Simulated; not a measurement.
One structure, 3 elements: V3Si, V3Ge, V3Sn

Plane-wave DFT with scalar-relativistic PAW potentials, cutoff 420 eV, Γ-centred meshes chosen by cell and gap, Gaussian smearing with energies taken to zero width. Every cell was relaxed (cell and atoms) in a run of its own, within the symmetry of its start. Functional: PBE.

All members share space group Pm-3n and the same sites; only the element on one set of sites changes (Si, Ge, Sn). Members needn't be the stable form of their composition. Energies over the elements, where given, are against the elements' standard states in the same functional (H₂, N₂, O₂ and halogens uncorrected, Hg as a solid). The first member:

Space group Pm-3n (No. 223). a = 4.701 Å, b = 4.701 Å, c = 4.701 Å, α = 90.00°, β = 90.00°, γ = 90.00°
```
atom site symmetry x y z
   V    6c     -4m.2  0.2500  0.0000  0.5000
  Si    2a m-3.  0.0000  0.0000  0.0000
```

Task: How do size, gap and binding change down the group?

Result:
| compound | V (Å³/atom) | a (Å) | energy over elements (eV/atom) |
| --- | --- | --- | --- |
| V3Si | 12.98 | 4.701 | -0.465 |
| V3Ge | 13.50 | 4.763 | -0.335 |
| V3Sn | 15.27 | 4.962 | -0.063 |

Over the series the volume grows at each step down the group; all are metallic on the mesh; binding against the elements weakens.

Time and hardware: 7 timed runs behind this took 1.4 to 91 s of wall time each (median 6.6 s), on 1 to 2 threads of Arm Neoverse V1 or Intel Xeon 6975P-C (Granite Rapids), where recorded. Launch command of the longest: `dft run input.yaml --threads 1 --pin off --max-ram 2560MiB --backend cpu --events-out ev --progress --plain --runs-dir out`. Some hosts were shared, so the times are rough. The program was a development build.
